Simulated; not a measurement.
A 4-atom cell of CuRhO2 (R-3m) from a materials database, relaxed with r2SCAN, was run in a PAW code under altered settings. All numbers are computed, without spin polarisation but where a row says otherwise.

```xyz
4
Lattice="1.5427 0.8907 5.6743 -1.5427 0.8907 5.6743 0.0000 -1.7814 5.6743" Properties=species:S:1:pos:R:3 pbc="T T T"
Cu    0.0000    0.0000    0.0000
Rh    0.0000    0.0000    8.5115
O     0.0000    0.0000   15.1974
O     0.0000    0.0000    1.8255
```

The base run's other keys:
```yaml
kpoints:
  mp_grid: { grid: [6, 6, 6] }
hamiltonian:
  xc: pbe
scf:
  occupations: { method: fixed }
  n_extra_bands: 5
```

It takes 7 iterations with 895 plane waves at 420 eV and 32 k points, and leaves a mean stress of +5.04 GPa. The gap over this mesh is 0.775 eV. It ran on 4 threads of Intel(R) Xeon(R) 6975P-C (Granite Rapids), on a shared host.

Outcomes, with energy and stress as changes against the base:
```
                                                       setting            outcome  ΔF (meV/atom)  Δ mean stress (GPa)  gap on the mesh (eV)  iterations  wall time
                   hamiltonian.xc: r2scan (cutoff then 500 eV)          converged              –                -5.03                 1.072          10      1.3 s
                                              basis.xc_grid: 3          converged            0.0                 0.00                 0.775           7     0.53 s
scf.occupations: cold 0.2 (narrowed to 0.10 eV by the program)          converged            0.0                 0.00                 0.775          12     0.82 s
                              scf.occupations: fermi_dirac 0.2          converged           -4.1                +0.33                 0.778           7     0.51 s
                               kpoints.mp_grid.grid: [2, 2, 2]          converged            +30                +2.61                 1.853           9      0.3 s
                                 scf.occupations: gaussian 0.5          converged           -2.3                +0.22                 0.778           7     0.58 s
                       scf.occupations: methfessel_paxton 0.05          converged            0.0                 0.00                 0.774           7      0.6 s
                                            basis.ecutwfc: 350  converged, warned            +52                +0.12                 0.770           8     0.49 s
                                            scf.mixing.ndim: 1      not converged              –                    –                     –          84      4.1 s
                        kpoints.mp_grid.shift: [0.5, 0.5, 0.5]          converged            0.0                 0.00                 0.720           7     0.52 s
                                            basis.ecutwfc: 200  converged, warned          +9356               +20.61                 0.800          10     0.44 s
                            scf.convergence.dr2_threshold: 1.0  converged, warned            0.0                  0.0                 0.774           6     0.63 s
```
A dash marks a value that wasn't obtained or can't be compared. Stress is positive in compression. The base took 0.76 s.

- hamiltonian.xc: r2scan. The cutoff follows the functional, from 420 to 500 eV. The mean stress moves by -5.03 GPa and the gap on the mesh by +0.298 eV (to 1.072). It's another functional on the same cell, so totals aren't comparable.
- kpoints.mp_grid.grid: [2, 2, 2]. The free energy moves by +30 meV an atom, the mean stress by +2.61 GPa (single components by up to 5.6) and the gap on the mesh by +1.079 eV (to 1.853). The gap changes mostly because other points are sampled; a mesh that misses a band edge overestimates it. The mesh is too coarse.
- basis.ecutwfc: 350. 689 plane waves in place of 895. The free energy moves by +52 meV an atom, the mean stress by +0.12 GPa and the gap on the mesh by -0.005 eV (to 0.770). The basis is too small: these are errors of the cutoff. Warned: cutoff below recommended.
- scf.mixing.ndim: 1. The run did not converge. It stopped after 84 iterations; the base needs 7. Nothing that it printed is a property of the solid. Error: did not converge after 84 iterations: dr2 = 9.63e1 (threshold 1.00e-7), under the density mixer `msr1`, which `scf.mixing.algorithm: auto` chose by the deck's other keys (type `scf.mixing.algorithm: msr1` to keep it) […]
- basis.ecutwfc: 200. 313 plane waves in place of 895. The free energy moves by +9356 meV an atom, the mean stress by +20.61 GPa and the gap on the mesh by +0.026 eV (to 0.800). The basis is too small: these are errors of the cutoff. Warned: cutoff below recommended.
- scf.convergence.dr2_threshold: 1.0. It converges in 6 iterations against the base's 7. Even so loose a threshold leaves the results unchanged here, which can't be counted on. Warned: force scf threshold loose, published levels not confirmed, stress scf threshold loose.

Within 1 meV an atom, 0.1 GPa and 0.005 eV of the base stay: basis.xc_grid: 3; scf.occupations: cold 0.2; scf.occupations: methfessel_paxton 0.05; scf.convergence.dr2_threshold: 1.0.

The runs are scalar-relativistic, without spin-orbit coupling.
